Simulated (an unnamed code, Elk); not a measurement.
## Deep levels in ScH2

```
Sc H
1.0
     0.00000    2.39158    2.39158
     2.39158    0.00000    2.39158
     2.39158    2.39158    0.00000
Sc H
1 2
Direct
  0.00000 0.00000 0.00000
  0.25000 0.25000 0.25000
  0.75000 0.75000 0.75000
```

Atom numbers follow the list: Sc1, H2, H3.

The cell is COD entry 9009038, as deposited and not checked against the literature; nothing was relaxed.

Spin polarisation is left out, and whether a magnetic state lies lower isn't shown here.

These are results of DFT, PBE, all-electron APW+lo, Dirac cores, scalar-relativistic bands (Elk 11.2.3 with local patches), not measurements.

Settings: a Γ-centred 10×10×10 k mesh, Fermi–Dirac smearing of 0.0136 eV, R·Kmax = 8 on the mean sphere radius, lmax = 10, no spin polarisation; the unnamed code's LAPW agrees with Elk's plain run of this crystal in finding no gap (where the two part, Elk's levels and gaps are left out).

Levels are Kohn–Sham eigenvalues in eV below the Fermi level. Cores are solved by the Dirac equation on point nuclei, without Breit or QED terms; the bands are scalar-relativistic. These are initial-state values: measured binding energies are usually larger (except deep s levels of the heaviest atoms), while splittings and shifts carry over better.

Sc1 (sphere radius 2.26 bohr, 18.92 e inside): 1s 4391.1, 2s 468.80, 2p1/2 385.82, 2p3/2 381.18

**Question.** What are the spin–orbit splittings of the core shells of Sc1?

**Answer.** 2p 4.6 eV.

Wall time with 3 atoms in the input: unnamed code, 7 s, on one thread (processor not recorded). The unnamed code was a development build.
